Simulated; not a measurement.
TiZn:

```
Zn Ti
1.0
     3.12375    0.00000    0.00000
     0.00000    3.12375    0.00000
     0.00000    0.00000    3.12375
Zn Ti
1 1
Direct
  0.00000 0.00000 0.00000
  0.50000 0.50000 0.50000
```

The cell comes from a database or a generator and needn't be the stable form of this composition.

- Program: an electronic-structure code
- Task: relaxation of cell and atoms
- Functional: r2SCAN
- Potentials or basis: all-electron LAPW, scalar-relativistic
- Basis error allowed: 0.001 eV/atom
- k mesh: 9 × 9 × 9
- Occupations: fermi-dirac, width 0.05 eV
- Spin: no spin polarisation
- Hubbard terms: Ti d U = 8 eV

At the start: volume 15.24 Å³/atom.

Q: Where does the relaxation end?

A: Over 6 steps the energy falls by 177.6 meV/atom and the volume is 18.59 Å³/atom (+21.9 %); space group Pm-3m (No. 221, to 0.05 Å).

Step by step:
```tsv
step	energy change (eV)	largest force (eV/Å)	volume (Å³)
1	0.0000	0.0000	30.48
2	-0.3299	0.0000	35.16
3	-0.3537	0.0000	36.66
4	-0.3552	0.0000	37.13
5	-0.3552	0.0000	37.17
6	-0.3552	0.0000	37.17
```

Final structure:
```xyz
2
Lattice="3.3373 0.0000 0.0000 0.0000 3.3373 0.0000 0.0000 0.0000 3.3373" Properties=species:S:1:pos:R:3 pbc="T T T"
Zn    0.0000    0.0000    0.0000
Ti    1.6687    1.6687    1.6687
```

Caveat: the volume moved by over 15 %; U is the effective U less J, on atomic orbitals that reach past the spheres; U without spin polarisation on a metal has little footing; the U is typed as a test and isn't derived for this compound.

Run time: the r2SCAN+U cell relaxation behind this (2 atoms in its input) took 57 s (wall time) on one thread of Arm Neoverse V2, with a peak memory of 0.4 GiB. The command was `dft run input.yaml --threads 1 --pin off --max-ram 3072MiB --backend cpu --events-out ev --progress --plain --runs-dir out`. The host was shared with other jobs. The program was a development build.
